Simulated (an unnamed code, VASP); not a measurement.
## Two plane-wave programs on CdSe

File INCAR:

```
PREC = Accurate
ENCUT = 520
EDIFF = 1E-6
ISMEAR = 0
SIGMA = 0.02
LREAL = F
LASPH = T
NELM = 100
ALGO = Fast
ISIF = 2
LWAVE = F
LCHARG = F
GGA = PE
NBANDS = 16
```

The input KPOINTS:

```
regular mesh
0
Gamma
  10 10 10
```

The input POSCAR:

```
CdSe
1.0
    0.0000000000      3.1591833298      3.1591833298
    3.1591833298      0.0000000000      3.1591833298
    3.1591833298      3.1591833298      0.0000000000
Cd Se
1 1
Direct
    0.0000000000      0.0000000000      0.0000000000
    0.7500000000      0.7500000000      0.7500000000
```

Input for the unnamed code:

```yaml
crystal:
  lattice:
    - [0.0, 3.1591833184, 3.1591833184]
    - [3.1591833184, 0.0, 3.1591833184]
    - [3.1591833184, 3.1591833184, 0.0]
  atoms:
    - { symbol: Cd, position: [0.0, 0.0, 0.0] }
    - { symbol: Se, position: [0.75, 0.75, 0.75] }
basis:
  ecutwfc: 420
kpoints:
  mp_grid: { grid: [10, 10, 10] }
hamiltonian:
  xc: pbe
scf:
  occupations: { method: gaussian, width: 0.02 }
output:
  forces: true
  stress: true
  eigenvalues: true
```

Alike in both runs: task single point; functional PBE; k mesh 10 × 10 × 10; occupations gaussian, width 0.02 eV; no spin polarisation.

|  | VASP | unnamed code |
| --- | --- | --- |
| version | VASP 6.6.1 | unnamed code |
| potentials or method | VASP PAW PBE potentials, release 64 (Cd, Se) | scalar-relativistic, plane waves, PAW |
| plane-wave cutoff (eV) | 520 | 420 |
| valence electrons in the cell | 18 | 36 |

The unnamed code gave:

| Quantity | Value |
| --- | --- |
| gap on the k mesh at the Fermi level (eV) | 0.37 |
| least direct gap on the mesh (eV) | 0.37 |
| pressure (GPa) | -2.3 |

Q: Which values does VASP return?

A: gap on the k mesh at the Fermi level (eV): 0.37; least direct gap on the mesh (eV): 0.37; pressure (GPa): -2.1.

The two sets of potentials don't hold the same shells in valence.

As with any semilocal functional, this PBE gap is likely too small.
